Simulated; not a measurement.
A run of the program is set up as follows.

File input.yaml:

```yaml
crystal:
  lattice:
    - [3.532502, 0.0, 0.0]
    - [0.0, 4.167439, 0.0]
    - [0.0, 0.0, 5.977778]
  atoms:
    - { symbol: Ca, position: [0.0, 0.855033, 0.201911] }
    - { symbol: Ca, position: [0.0, 0.144967, 0.701911] }
    - { symbol: F, position: [0.5, 0.910365, 0.480081] }
    - { symbol: F, position: [0.0, 0.36682, 0.351008] }
    - { symbol: F, position: [0.0, 0.63318, 0.851008] }
    - { symbol: F, position: [0.5, 0.089635, 0.980081] }
kpoints:
  mp_grid: { grid: [8, 7, 5] }
  band_path:
    path:
      - [0.0, 0.0, 0.0]
      - [0.5, 0.0, 0.0]
      - [0.5, 0.5, 0.0]
      - [0.0, 0.5, 0.0]
      - [0.0, 0.0, 0.0]
      - [0.0, 0.0, 0.5]
      - [0.5, 0.0, 0.5]
      - [0.5, 0.5, 0.5]
    npoints: 6
scf:
  occupations: { method: fermi_dirac, width: 0.05 }
hamiltonian:
  xc: lda
  pseudopotentials: { kind: all_electron, lapw: { basis_error: 0.002 } }
output:
  forces: true
  stress: true
  eigenvalues: true
```

Potentials or basis: all-electron LAPW, scalar-relativistic.

Command:

```bash
$ dft run input.yaml --threads 4 --pin off --max-ram 12288MiB --backend cpu --events-out ev --progress --plain --runs-dir out
```

Problem. Predict the largest force.

Solution. 0.196 eV/Å.

Problem. Estimate the pressure.

Solution. -7.6 GPa.

Problem. What does it give for the band gap on the k mesh?

Solution. 5.95 eV, indirect (least direct gap 6.33 eV).

Forces on the atoms (eV/Å):
```
Ca   0.000  0.054  0.025
Ca   0.000 -0.054  0.025
F    0.000  0.183 -0.068
F    0.000 -0.099  0.044
F    0.000  0.099  0.044
F    0.000 -0.183 -0.068
```

Cost: the LDA band structure behind this (6 atoms in its input) took 50 s (wall time) on 4 threads of Intel Xeon at 2.5 GHz (Skylake/Cascade Lake), with a peak memory of 0.61 GiB. The host was shared, so the time is rough. The program was a development build.
